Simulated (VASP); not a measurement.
# Be2B (Fm-3m) in VASP: a series of runs, part 2 of 2

VASP 6.6.1.

## 3. Single point, PBE+D3(BJ)

INCAR

```
SYSTEM = Be2B
PREC     = Accurate       ! precision mode
ENCUT    = 520            ! plane-wave cutoff, eV
EDIFF    = 1E-6           ! SCF threshold, eV
ISMEAR   = 0              ! smearing method
SIGMA    = 0.1            ! smearing width, eV
LREAL    = .False.        ! projectors in reciprocal space
LASPH    = .True.         ! aspherical terms in the spheres
NELM     = 100            ! most SCF steps
ALGO     = Normal         ! electronic algorithm
ISIF     = 2              ! what is computed and relaxed
LWAVE    = .False.        ! write WAVECAR
LCHARG   = .False.        ! write CHGCAR
GGA      = PE             ! functional
IVDW     = 12             ! dispersion correction
NBANDS   = 10             ! bands
```

KPOINTS

```
regular mesh
0
Gamma
  16 16 16
  0 0 0
```

POSCAR

```
Be2B
1.0
    0.0000000000      2.2532867516      2.2532867516
    2.2532867516      0.0000000000      2.2532867516
    2.2532867516      2.2532867516      0.0000000000
Be B
2 1
Direct
    0.2500000000      0.2500000000      0.2500000000
    0.7500000000      0.7500000000      0.7500000000
    0.0000000000      0.0000000000      0.0000000000
```

Potentials or basis: VASP PAW PBE potentials, release 64 (Be, B).

Launch:

```
$ cat potpaw_PBE.64/Be/POTCAR potpaw_PBE.64/B/POTCAR > POTCAR
$ mpirun -np 1 vasp_std > vasp.out
```

OUTCAR:

```text
SYSTEM = Be2B
   PREC = Accurate
   ENCUT = 520
   EDIFF = 1E-6
   ISMEAR = 0
   LREAL = .False.
   LASPH = .True.
   NELM = 100
   ISIF = 2
   GGA = PE
   IVDW = 12
 IVDW          = 12

 ion  position               nearest neighbor table
   1  0.250  0.250  0.250-   3 1.95   3 1.95   3 1.95   3 1.95   2 2.25   2 2.25   2 2.25   2 2.25
                             2 2.25   2 2.25
   2  0.750  0.750  0.750-   3 1.95   3 1.95   3 1.95   3 1.95   1 2.25   1 2.25   1 2.25   1 2.25
                             1 2.25   1 2.25
   3  0.000  0.000  0.000-   2 1.95   2 1.95   2 1.95   1 1.95   2 1.95   1 1.95   1 1.95   1 1.95

  LATTYP: Found a face centered cubic cell.
 ALAT       =     4.5065735032

  Lattice vectors:

 A1 = (   0.0000000000,   2.2532867516,   2.2532867516)
 A2 = (   2.2532867516,   0.0000000000,   2.2532867516)
 A3 = (   2.2532867516,   2.2532867516,   0.0000000000)

Analysis of symmetry for initial positions (statically):
=====================================================================
 Subroutine PRICEL returns:
 Original cell was already a primitive cell.

 Routine SETGRP: Setting up the symmetry group for a
 face centered cubic supercell.

 Subroutine GETGRP returns: Found 48 space group operations
 (whereof 48 operations were pure point group operations)
 out of a pool of 48 trial point group operations.

The static configuration has the point symmetry O_h .

Analysis of symmetry for dynamics (positions and initial velocities):
=====================================================================
 Subroutine PRICEL returns:
 Original cell was already a primitive cell.

 Routine SETGRP: Setting up the symmetry group for a
 face centered cubic supercell.

 Subroutine GETGRP returns: Found 48 space group operations
 (whereof 48 operations were pure point group operations)
 out of a pool of 48 trial point group operations.

The dynamic configuration has the point symmetry O_h .

 Subroutine INISYM returns: Found 48 space group operations
 (whereof 48 operations are pure point group operations),
 and found     1 'primitive' translations

----------------------------------------------------------------------------------------
[... 127 lines left out ...]
 Gauss-broadening in eV      SIGMA  =   0.10
  energy-cutoff  :      520.00
  volume of cell :       22.88
 maximum number of plane-waves:       636
   NGX = 11   NGY = 11   NGZ = 11

 number of electron       7.0000000 magnetization

 Free energy of the ion-electron system (eV)
  ---------------------------------------------------
  ext. energy  EPLUGINS =         0.00000000
  ---------------------------------------------------
  free energy    TOTEN  =       -14.09230195 eV

  energy without entropy =      -14.08830782  energy(sigma->0) =      -14.09030488

 E-fermi :   5.4876     XC(G=0): -10.9267

 val. band max:        5.4752583924   @ k =   0.4375   0.1250   0.0000
 cond. band min:       5.5158961142   @ k =  -0.4375   0.1250   0.0625
 fundamental gap:      0.0406377219
 Fermi energy:         5.4875781618

 k-point     1 :       0.0000    0.0000    0.0000
  band No.  band energies     occupation
      1      -6.0915      2.00000
      2       8.3771      0.00000
      3       8.3771      0.00000
      4       8.3771      0.00000
      5      10.1013      0.00000
      6      10.1013      0.00000
      7      10.1013      0.00000
      8      16.8880      0.00000
      9      18.5459      0.00000
     10      18.5459      0.00000
[... 287 lines left out ...]
 k-point    24 :      -0.0625    0.0625    0.0000
  band No.  band energies     occupation
      1      -5.9236      2.00000
      2       6.8988      0.00000
      3       7.0980      0.00000
      4       8.2722      0.00000
      5      10.3203      0.00000
      6      11.3539      0.00000
      7      11.4224      0.00000
      8      16.5100      0.00000
      9      17.0723      0.00000
     10      18.7698      0.00000

 [... further k-points ...]

------------------------ aborting loop because EDIFF is reached ----------------------------------------

 Edisp (eV)   -0.91077

 E8    (eV) :    -0.3133

  FORCE on cell =-STRESS in cart. coord.  units (eV):
  Direction    XX          YY          ZZ          XY          YZ          ZX
  --------------------------------------------------------------------------------------
  -------------------------------------------------------------------------------------
  Total       0.02155     0.02155     0.02155     0.00000     0.00000     0.00000
  in kB       1.50919     1.50919     1.50919     0.00000     0.00000     0.00000
  external pressure =        1.51 kB  Pullay stress =        0.00 kB

 VOLUME and BASIS-vectors are now :
 -----------------------------------------------------------------------------
  energy-cutoff  :      520.00
  volume of cell :       22.88
      direct lattice vectors                 reciprocal lattice vectors
     0.000000000  2.253286752  2.253286752    -0.221898078  0.221898078  0.221898078
     2.253286752  0.000000000  2.253286752     0.221898078 -0.221898078  0.221898078
     2.253286752  2.253286752  0.000000000     0.221898078  0.221898078 -0.221898078

 POSITION                                       TOTAL-FORCE (eV/Angst)
 -----------------------------------------------------------------------------------
      1.12664      1.12664      1.12664        -0.000000      0.000000      0.000000
      3.37993      3.37993      3.37993         0.000000      0.000000      0.000000
      0.00000      0.00000      0.00000         0.000000     -0.000000     -0.000000
 -----------------------------------------------------------------------------------
    total drift:                               -0.000000     -0.000000     -0.000000

  FREE ENERGIE OF THE ION-ELECTRON SYSTEM (eV)
  ---------------------------------------------------
  free  energy   TOTEN  =       -15.0030739314 eV

  energy  without entropy=      -14.9990798000  energy(sigma->0) =      -15.00107687
```

stdout:

```text
POSCAR found type information on POSCAR BeB
 POSCAR found :  2 types and       3 ions
 scaLAPACK will be used
 LDA part: xc-table for (Slater+PW92), standard interpolation
 POSCAR, INCAR and KPOINTS ok, starting setup
 FFT: planning ... GRIDC
 FFT: planning ... GRID_SOFT
 FFT: planning ... GRID
 WAVECAR not read
 entering main loop
```

Wall time 11 s (1 thread of Intel Xeon Platinum 8488C (Sapphire Rapids), shared host); peak memory 0.17 GiB.

What came out:

```yaml
Free_energy: -15.0031 eV
Pressure: 0.2 GPa
Band_gap_on_the_k_mesh: none (metal or under the smearing width)
Dispersion_energy_per_atom: -0.304 eV
```

Caveat: pairwise dispersion overbinds metals, which lowers pressure and volume.

## 4. Relaxation of cell and atoms, PBE+D3(BJ)

INCAR

```
SYSTEM = Be2B
ALGO = Normal
EDIFF = 1E-6
EDIFFG = -0.005
ENCUT = 600
GGA = PE
IBRION = 2
ISIF = 3
ISMEAR = 0
IVDW = 12
LASPH = .True.
LCHARG = .False.
LREAL = .False.
LWAVE = .False.
NELM = 100
NSW = 100
PREC = Accurate
SIGMA = 0.1
```

KPOINTS

```
k-points
0
Gamma
  16 16 16
  0 0 0
```

POSCAR

```
Be2B
1.0
    0.0000000000      2.2534974854      2.2534974854
    2.2534974854      0.0000000000      2.2534974854
    2.2534974854      2.2534974854      0.0000000000
Be B
2 1
Direct
    0.2500000000      0.2500000000      0.2500000000
    0.7500000000      0.7500000000      0.7500000000
    0.0000000000      0.0000000000      0.0000000000
```

Launch:

```
$ cat potpaw_PBE.64/Be/POTCAR potpaw_PBE.64/B/POTCAR > POTCAR
$ mpirun -np 1 vasp_std > vasp.out
```

Run time: 19 s. Hardware: 1 thread of Intel Xeon Platinum 8488C (Sapphire Rapids), shared host; peak memory 0.19 GiB.

The run converged. Its results:

| Property | Result |
| --- | --- |
| Free energy | -15.0041 eV |
| Relaxed volume | 7.63 Å³/atom |
| Relaxed cell | a = 3.188 Å, b = 3.188 Å, c = 3.188 Å, α = 60.00°, β = 60.00°, γ = 60.00° |
| Space group after relaxing (to 0.05 Å) | Fm-3m (No. 225) |
| Energy gained by relaxing | 0.0 meV/atom |
| Ionic steps | 2 |
| Pressure after relaxing | 0.0 GPa |
| Band gap on the k mesh | none (metal or under the smearing width) |
| Dispersion energy per atom | -0.303 eV |

Final structure:
```cif
data_structure
_symmetry_space_group_name_H-M 'P 1'
_symmetry_Int_Tables_number 1
_cell_length_a 3.1877
_cell_length_b 3.1877
_cell_length_c 3.1877
_cell_angle_alpha 60.000
_cell_angle_beta 60.000
_cell_angle_gamma 60.000
_cell_volume 22.90
loop_
_atom_site_label
_atom_site_type_symbol
_atom_site_fract_x
_atom_site_fract_y
_atom_site_fract_z
_atom_site_occupancy
Be1 Be 0.25000 0.25000 0.25000 1
Be2 Be 0.75000 0.75000 0.75000 1
B1 B 0.00000 0.00000 0.00000 1
```

Levels at points of the mesh, in eV from the Fermi level:
```tsv
k point	band 1	band 2	band 3	band 4	band 5	band 6	band 7
(0.00, 0.00, 0.00)	-11.57	2.89	2.89	2.89	4.61	4.61	4.61
(0.50, 0.00, 0.00)	-8.14	-6.74	0.60	0.60	5.49	5.49	9.28
(0.50, 0.50, 0.00)	-7.24	-4.90	-2.59	-2.59	3.56	5.62	15.51
```

Caveat: pairwise dispersion overbinds metals, which lowers pressure and volume.

## 5. Overview

| task | cell | k mesh | cutoff (eV) | dipole correction | gap on the mesh (eV) | pressure (GPa) |
| --- | --- | --- | --- | --- | --- | --- |
| single point | the clean substrate in the cell of the map | 6 × 6 × 1 | 520 | yes | none | - |
| single point | as given | 16 × 16 × 16 | 520 | no | none | 0.2 |
| relaxation of cell and atoms | relaxed | 16 × 16 × 16 | 600 | no | none | 0.0 |

Alike in all rows: level PBE+D3(BJ); potentials or basis VASP PAW PBE potentials, release 64 (Be, B); no spin polarisation; smearing gaussian 0.1 eV.

Caveats: pairwise dispersion overbinds metals, which lowers pressure and volume (some runs).

Total energies depend on the potentials used, so only differences within one code and one set of settings carry meaning.
